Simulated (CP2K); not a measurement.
# TiAg: work function with PBE

TiAg, a slab with vacuum:

```xyz
8
Lattice="2.9038 0.0000 0.0000 0.0000 2.9038 0.0000 0.0000 0.0000 29.1774" Properties=species:S:1:pos:R:3 pbc="T T T"
Ag    0.0000    1.4519    7.5000
Ag    1.4519    0.0000    9.5616
Ti    0.0000    1.4519   11.6496
Ti    1.4519    0.0000   13.5447
Ag    0.0000    1.4519   15.6327
Ag    1.4519    0.0000   17.6943
Ti    0.0000    1.4519   19.7823
Ti    1.4519    0.0000   21.6774
```

The cell isn't the ideal one: the (0 0 1) slab of TiAg, cut from the database cell, not relaxed.

- Program: CP2K 2026.2
- Task: work function
- Functional: PBE
- Potentials or basis: POTENTIAL_UZH Ag GTH-PBE-q11, Ti GTH-PBE-q12; TZVP-MOLOPT-PBE-GTH basis
- Density cutoff: 6123 eV
- k mesh: 9 × 9 × 1
- Occupations: fermi-dirac, width 0.05 eV
- Spin: no spin polarisation
- SCF solver: diagonalisation with k points
- Quickstep method: GPW
- EPS_DEFAULT: 1.0E-10
- EPS_SCF: 1.0E-6
- MAX_SCF: 100
- SCF_GUESS: ATOMIC
- k points reduced by the point group: yes
- Mesh centred on Gamma: yes
- CHOLESKY: OFF
- EPS_EIGVAL: 1.0E-7
- MIXING METHOD: BROYDEN_MIXING
- MIXING ALPHA: 0.2
- NBUFFER: 8
- NGRIDS: 4
- Basis sets: Ag TZVP-MOLOPT-PBE-GTH-q11, Ti TZVP-MOLOPT-PBE-GTH-q12
- Potentials: Ag GTH-PBE-q11 of POTENTIAL_UZH, Ti GTH-PBE-q12 of POTENTIAL_UZH
- ADDED_MOS: [46]
- MPI ranks: 2
- REL_CUTOFF (Ry): 60 Ry
- MIXING BETA (1/bohr): 1.5 1/bohr
- CUTOFF of the grids: 450 Ry

```
Largest force                   : 0.507 eV/Å
Band gap on the k mesh          : none (metal or under the smearing width)
Mulliken charges                : Ag +0.03, -0.01, +0.02; Ti -0.01, -0.03, -0.02, +0.00 e
Hirshfeld charges               : Ag -0.01, +0.07, +0.06; Ti -0.06, -0.07, +0.01 e
Work function of the upper face : 4.06 eV
Work function of the lower face : 4.39 eV
```

Forces in eV/Å, atoms in the order of the input:
```
Ag   0.000  0.000 -0.101
Ag   0.000  0.000 -0.115
Ti   0.000  0.000  0.226
Ti   0.000  0.000 -0.127
Ag   0.000  0.000 -0.087
Ag   0.000  0.000  0.067
Ti   0.000  0.000  0.507
Ti   0.000  0.000 -0.373
```

Levels at points of the mesh, in eV from the Fermi level:
```tsv
k point	band 42	band 43	band 44	band 45	band 46	band 47	band 48	band 49	band 50	band 51
(0.00, 0.00, 0.00)	-2.58	-1.48	-1.39	-0.99	-0.90	0.04	0.17	0.27	1.15	1.20
```

Wall time 5.5 min on 2 MPI ranks on Intel(R) Xeon(R) Platinum 8259CL CPU @ 2.50GHz (Skylake/Cascade Lake), with other jobs on the host.

Caveat: Mulliken charges move with the basis; the two faces differ and no dipole correction was set, so the vacuum level slopes; the basis of atomic orbitals isn't converged, which shifts pressures, moduli and gaps.
